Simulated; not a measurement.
This was printed by a script on the Python package of the program (0.2.0), for a projected density of states of CaTiO3, space group I4/mcm. What did the script look like? Level of theory: PBEsol, PAW, cutoff 550 eV, 6×6×6 k-points, cold smearing of 0.1 eV.

```
Ca Ti O
1.0
    -2.74920    2.74920    3.89140
     2.74920   -2.74920    3.89140
     2.74920    2.74920   -3.89140
Ca Ti O
2 2 6
Cartesian
  0.0000 2.7492 1.9457
  2.7492 0.0000 1.9457
  0.0000 0.0000 0.0000
  0.0000 0.0000 3.8914
  0.0000 0.0000 1.9457
  0.0000 0.0000 5.8371
  1.2558 4.0050 0.0000
  1.4934 1.2558 0.0000
  1.4934 -1.2558 3.8914
  1.2558 1.4934 3.8914
```

```console
$ python catio3_pdos.py
plan: 66 bands, 30 k-points, plane waves [3418, 3479] grid [45, 45, 45]
states by shell in windows of E - E_F (eV): [(-10, -5), (-5, 0), (0, 6)]
Ca 3S       0.005    0.006    0.006
Ca 4S       0.142    0.199    0.759
Ca 3P       0.016    0.060    0.010
Ti 3S       0.046    0.041    0.028
Ti 4S       0.220    0.104    0.413
Ti 3P       0.015    0.157    0.012
Ti 3D       1.346    2.856   13.132
O 2S        0.021    0.204    0.772
O 2P        4.390   25.521    3.356
catio3: centre of Ti 3D: -4.33 eV
catio3: centre of O 2P: -3.37 eV
```

The script that was run (others could print the same):

`catio3_pdos.py`:
```python
import logging
import sys

import dft as az
from ase import Atoms
import numpy as np

logging.basicConfig(stream=sys.stdout, format='%(name)s: %(message)s')
log = logging.getLogger('catio3')
log.setLevel(logging.INFO)

atoms = Atoms(
    ['Ca', 'Ca', 'Ti', 'Ti', 'O', 'O', 'O', 'O', 'O', 'O'],
    scaled_positions=[
        [0.75, 0.25, 0.5],
        [0.25, 0.75, 0.5],
        [0.0, 0.0, 0.0],
        [0.5, 0.5, 0.0],
        [0.25, 0.25, 0.0],
        [0.75, 0.75, 0.0],
        [0.7284, 0.2284, 0.9568],
        [0.2284, 0.2716, 0.5],
        [0.2716, 0.7716, 0.0432],
        [0.7716, 0.7284, 0.5],
    ],
    cell=[
        [-2.7492, 2.7492, 3.8914],
        [2.7492, -2.7492, 3.8914],
        [2.7492, 2.7492, -3.8914],
    ],
    pbc=True,
)
system = az.Crystal.from_ase(atoms)

calculation = (
    system.calculation()
    .functional('pbesol')
    .occupations('Marzari-Vanderbilt')
    .basis(550)
    .kpoints(6)
    .scf(extra_bands=26)
    .density_of_states(projected=True, energy_step=0.05)
)
planned = calculation.session().plan(threads=1)
facts = planned.describe()
print('plan:', facts['n_bands'], 'bands,', len(facts['kpoints_frac']), 'k-points, plane waves', facts['n_pw_range'], 'grid', facts['fft_dense'])
result = planned.execute()
r = result.report

dos = result.density_of_states()
energy = np.asarray(dos.energies_ev) - dos.fermi_ev
curves = {}
for site in result.projected_density_of_states().sites:
    for shell in site.shells:
        weight = sum(np.sum(curve.g_bin_mean_per_ev, axis=0) for curve in shell.curves)
        name = f'{site.species} {shell.label}'
        curves[name] = curves.get(name, 0) + weight

step = energy[1] - energy[0]
windows = [(-10, -5), (-5, 0), (0, 6)]
print('states by shell in windows of E - E_F (eV):', windows)
for name, g in curves.items():
    print(f'{name:8s}', ' '.join(f'{step * g[(energy >= a) & (energy < b)].sum():8.3f}' for a, b in windows))
filled = (energy < 0) & (energy > -10)
for name, g in curves.items():
    if g[filled].sum() * step > 0.5:
        log.info(f'centre of {name}: {np.average(energy[filled], weights=g[filled]):.2f} eV')
```

Caveats:
- The run is spin-unpolarised.
- Semilocal gaps usually lie well under measured ones.
- The empty d shell of the heavier alkali and alkaline-earth atoms, which makes much of a conduction band, may have no channel.
- In a crystal with a gap the Fermi level's place inside it depends on smearing and mesh.
- The crystal has a gap of about 1.91 eV on the mesh; bins of finite width blur the band edges.
- The structure is a deposited one; some such entries were measured under pressure or heat, so a shift against it needn't be the functional's error alone.
- Curves are summed over the cell's atoms. Only shells that the potentials hold have channels, so projections don't add up to the total, least of all where a shell is missing (p of most metals); heights and places of peaks move with the mesh.
- The density of states is complete only as far up as bands were computed.
- A band centre counts only the states inside the window taken.
- Timing: 21 s on 1 thread of Arm Neoverse V2, on a shared host, peak memory 0.63 GiB.
